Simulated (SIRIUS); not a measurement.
# LuAs in SIRIUS: convergence with density tol

The system is LuAs.

```
Lu As
1.0
     0.00000    2.83819    2.83819
     2.83819    0.00000    2.83819
     2.83819    2.83819    0.00000
Lu As
1 1
Direct
  0.50000 0.50000 0.50000
  0.00000 0.00000 0.00000
```

The cell is a database's computed one.

| Property | Result |
| --- | --- |
| Program | SIRIUS 7.12.0 |
| Task | single point |
| Functional | PBE |
| Potentials or basis | PseudoDojo 0.4.1 PBE standard (scalar relativistic) with PseudoDojo 0.4 PBE 3+ lanthanides (scalar relativistic) |
| Cutoff | 1152 eV |
| Density cutoff | 4606 eV |
| k mesh | 8 × 8 × 8 |
| Occupations | fermi-dirac, width 0.05 eV |
| Spin | no spin polarisation |

These are the settings of the first run; the series varies density tol, with any setting tied to it.

Hardware: 1 thread of Intel(R) Xeon(R) 6975P-C (Granite Rapids), on a shared host.

**Question.** The values tried are 0.01, 0.001, 0.0001, 1e-05, 1e-06, 1e-07, loosest first. From which on does the pressure stay within 0.1 GPa of the tightest run that finished?

**Answer.** From 0.001 on.

```
density tol  energy less the tightest run, at zero smearing (meV/atom)  pressure (GPa)  SCF cycles  CPU time (s)  peak memory (GiB)
       0.01                                                       0.12            0.27           4            13               0.39
      0.001                                                       0.02            0.59           5            15                0.4
     0.0001                                                       0.00            0.58           7            19                0.4
      1e-05                                                       0.00            0.57           9            23                0.4
      1e-06                                                       0.00            0.57          12            28                0.4
      1e-07                                                       0.00            0.57          16            34               0.39
```

Against the tightest run, the energy stays within 1 meV/atom from 0.01 on. The tightest run that finished is the yardstick and may itself not be fully converged.

Spin-orbit coupling is left out, which matters for the levels of Lu.
